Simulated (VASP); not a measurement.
# TlBr: relaxation with set parts of the cell free, by functional and free to move

TlBr, P1 (no. 1), 2 atoms in the cell.

| Functional | Free to move | Volume (Å³/atom) | Pressure in a fresh run at the final cell (GPa) | Pressure printed at the end of the relaxation (GPa) | Ionic steps, all stages | Electronic steps, all stages |
|---|---|---|---|---|---|---|
| PBE | atoms | 32.033 | 0.66 | 0.66 | 7 | 51 |
| PBE | atoms, shape and volume | 32.974 | 0.02 | 0.02 | 7 | 58 |
| PBE | atoms and shape at fixed volume | 32.033 | 0.67 | 0.67 | 8 | 62 |
| PBE | shape alone | 32.033 | 0.68 | 0.68 | 9 | 62 |
| PBE | shape and volume | 32.997 | 0.00 | 0.00 | 12 | 81 |
| PBE | volume alone | 33.010 | 0.00 | 0.01 | 8 | 63 |
| PBE | atoms and volume | 32.973 | 0.02 | 0.02 | 6 | 54 |
| PBE | atoms and the z components of the lattice | 32.612 | 0.26 | 0.26 | 5 | 49 |
| PBE | atoms and the x and y components of the lattice | 32.806 | 0.13 | 0.13 | 7 | 57 |
| PBE | atoms and the y and z components of the lattice | 32.795 | 0.14 | 0.14 | 9 | 67 |
| r2SCAN | atoms | 32.033 | -0.39 | -0.39 | 8 | 95 |
| r2SCAN | atoms, shape and volume | 31.719 | 0.00 | -0.03 | 17 | 171 |
| r2SCAN | atoms and shape at fixed volume | 32.033 | -0.22 | -0.22 | 13 | 150 |
| r2SCAN | atoms and volume | 31.686 | -0.01 | -0.01 | 12 | 127 |
| r2SCAN | atoms and the z components of the lattice | 31.840 | -0.12 | -0.12 | 10 | 114 |
| r2SCAN | atoms and the x and y components of the lattice | 31.730 | -0.03 | -0.03 | 21 | 197 |
| r2SCAN | atoms and the y and z components of the lattice | 31.733 | -0.04 | -0.04 | 19 | 201 |

Limits: the start was distorted on purpose (random strain, atoms moved at random), so the space group given is the start's and not the crystal's.

## Input of the first row

INCAR.step1:
```
ALGO = Normal
EDIFF = 1E-6
EDIFFG = -0.01
ENCUT = 350
IBRION = 2
ISIF = 2
ISMEAR = 0
ISYM = 0
KPAR = 4
LASPH = True
LCHARG = False
LREAL = False
LWAVE = False
NELM = 100
NSW = 80
POTIM = 0.5
PREC = Accurate
SIGMA = 0.05
```

INCAR.step3, as INCAR.step1 but for:
```
- EDIFFG = -0.01
- IBRION = 2
- NSW = 80
- POTIM = 0.5
+ NSW = 0
```

KPOINTS:
```
k-points
0
Gamma
  4 4 4
```

POSCAR.step1:
```
TlBr
1.0
    3.9937540000     -0.0095830000     -0.0041100000
   -0.0095830000      4.0160330000      0.0204470000
   -0.0041100000      0.0204470000      3.9945100000
Tl Br
1 1
Direct
    0.0095670000     -0.0004860000     -0.0006730000
    0.4904330000      0.5004860000      0.5006730000
```

POSCAR.step3:
```
TlBr
1.0
    3.9937540000     -0.0095830000     -0.0041100000
   -0.0095830000      4.0160330000      0.0204470000
   -0.0041100000      0.0204470000      3.9945100000
Tl Br
1 1
Direct
    0.0058663039      0.9993811366      0.9994445020
    0.4941336961      0.5006188634      0.5005554980
```

Commands (each step's output is kept before the next begins):
```
cat potpaw_PBE.64/Tl_d/POTCAR potpaw_PBE.64/Br/POTCAR > POTCAR
cp INCAR.step1 INCAR
cp POSCAR.step1 POSCAR
mpirun -np 4 vasp_std > vasp.out
cp CONTCAR POSCAR
mpirun -np 4 vasp_std > vasp.out
cp CONTCAR POSCAR
cp INCAR.step3 INCAR
cp POSCAR.step3 POSCAR
mpirun -np 4 vasp_std > vasp.out
```

Changes of the last row against the first:
```
(step 1)
- NSW = 80
- ISIF = 2
+ METAGGA = R2SCAN
+ LMIXTAU = True
+ NSW = 60
+ ISIF = 3
+ LATTICE_CONSTRAINTS = .FALSE. .TRUE. .TRUE.
(step 2)
- NSW = 80
- ISIF = 2
+ METAGGA = R2SCAN
+ LMIXTAU = True
+ NSW = 60
+ ISIF = 3
+ LATTICE_CONSTRAINTS = .FALSE. .TRUE. .TRUE.
(step 3)
+ METAGGA = R2SCAN
+ LMIXTAU = True
```

VASP 6.6.1 took 20 s on 4 cores (Intel Xeon Platinum 8488C (Sapphire Rapids)), a shared host.
